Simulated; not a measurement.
TlCoF3:

```
Tl Co F
1.0
     4.20032    0.00000    0.00000
     0.00000    4.20032    0.00000
     0.00000    0.00000    4.20032
Tl Co F
1 1 3
Direct
  0.00000 0.00000 0.00000
  0.50000 0.50000 0.50000
  0.50000 0.50000 0.00000
  0.50000 0.00000 0.50000
  0.00000 0.50000 0.50000
```

The cell comes from a database or a generator and needn't be the stable form of this composition.

Base run:

```yaml
Program: an electronic-structure code
Functional: PBE
Potentials_or_basis: built-in PAW
Cutoff: "420 eV (not typed: the program's choice for these potentials)"
k_mesh: 5 × 5 × 5
Occupations: fermi-dirac, width 0.05 eV
Spin: collinear spin, ferromagnetic start
Starting_moments: "[0.0, 4.0, 0.0, 0.0, 0.0] μB"
Fixed_moment: 4 μB
```

Its results: pressure -0.1 GPa; site moments Tl +0.12; Co +2.87; F +0.18 μB.

After a change of settings the same cell gave: pressure -3.0 GPa; site moments Tl +0.00; Co +1.82; F +0.02 μB. Which change was it?
A. fixed moment from 4 μB to 2.5 μB; moments at the start from [0.0, 4.0, 0.0, 0.0, 0.0] to [0.0, 2.5, 0.0, 0.0, 0.0]
B. fixed moment from 4 μB to 2 μB; moments at the start from [0.0, 4.0, 0.0, 0.0, 0.0] to [0.0, 2.0, 0.0, 0.0, 0.0]
C. fixed moment from 4 μB to 0.5 μB; moments at the start from [0.0, 4.0, 0.0, 0.0, 0.0] to [0.0, 0.5, 0.0, 0.0, 0.0]
D. fixed moment from 4 μB to 3 μB; moments at the start from [0.0, 4.0, 0.0, 0.0, 0.0] to [0.0, 3.0, 0.0, 0.0, 0.0]

B.

Caveats: the total moment is fixed, so each spin has its own Fermi level; a cell with one magnetic atom can't hold antiferromagnetic order, which such compounds often take; the thresholds are loose for stress.

Cost: 7 timed runs behind this (PBE single point; inputs of 5 atoms) took 1.1 to 2 s of wall time each (median 1.6 s), on 2 threads of Intel Xeon 6975P-C (Granite Rapids). Launch command: `dft run input.yaml --threads 2 --pin off --max-ram 5632MiB --backend cpu --events-out ev --progress --plain --runs-dir out`. The hosts were shared with other jobs. The program was a development build.
